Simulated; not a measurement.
The calculation used DFT PBE, scalar-relativistic, plane waves, PAW. All cells share a 420 eV cutoff and Γ-centred k meshes spaced at most about 0.3 Å⁻¹ (about 0.25 or finer for metals, 2π included). No spin polarisation.

All energies are static (0 K, no zero-point motion).

Problem. Which of these relaxed structures of HfTe₃ is the lowest in energy?
A.

```
CELL_PARAMETERS angstrom
4.73825 0.00000 0.00000
0.00000 4.73825 0.00000
0.00000 0.00000 4.73825
ATOMIC_POSITIONS crystal
Hf 0.00000 0.00000 0.00000
Te 0.00000 0.50000 0.50000
Te 0.50000 0.00000 0.50000
Te 0.50000 0.50000 0.00000
```

B.

```
CELL_PARAMETERS angstrom
4.91761 0.00000 0.00000
0.00000 4.91761 0.00000
0.00000 0.00000 7.83764
ATOMIC_POSITIONS crystal
Hf 0.00000 0.00000 0.65591
Te 0.50000 0.00000 0.83992
Te 0.00000 0.50000 0.83992
Te 0.00000 0.00000 0.32087
```

C.

```
CELL_PARAMETERS angstrom
0.00000 4.04012 4.62430
3.06338 0.00000 4.62430
3.06338 4.04012 0.00000
ATOMIC_POSITIONS crystal
Hf 0.50000 0.50000 0.50000
Te 0.00000 0.50000 0.50000
Te 0.50000 0.00000 0.00000
Te 0.00000 0.00000 0.00000
```

Solution. B. The next of these, C, lies 244 meV/atom higher. Forms: B P4mm; C Fmmm; A Cu3Au (L1_2) type, Pm-3m. Counting Te atoms around Hf (those within 1.25 times the shortest such distance or 1.15 times the sum of covalent radii, 1.27 where that leaves under three): B has Hf 5; C has Hf 6; A has Hf 12. All come from invented guesses. The lowest form computed isn't among them: it has space group P2_1/m (No. 11), 30.8 Å³/atom, is reached from a Materials Project cell and lies 0.48 eV/atom below the best shown.

Weakly bound directions are ill-defined at this level, which has no dispersion term (P4mm), and this can change margins and order among such cells. These runs have no spin–orbit coupling, which can matter for Hf and Te. Cells relaxed within their symmetry can be saddle points. Some candidate types were left out of the draw beforehand, so a known form may be missing.
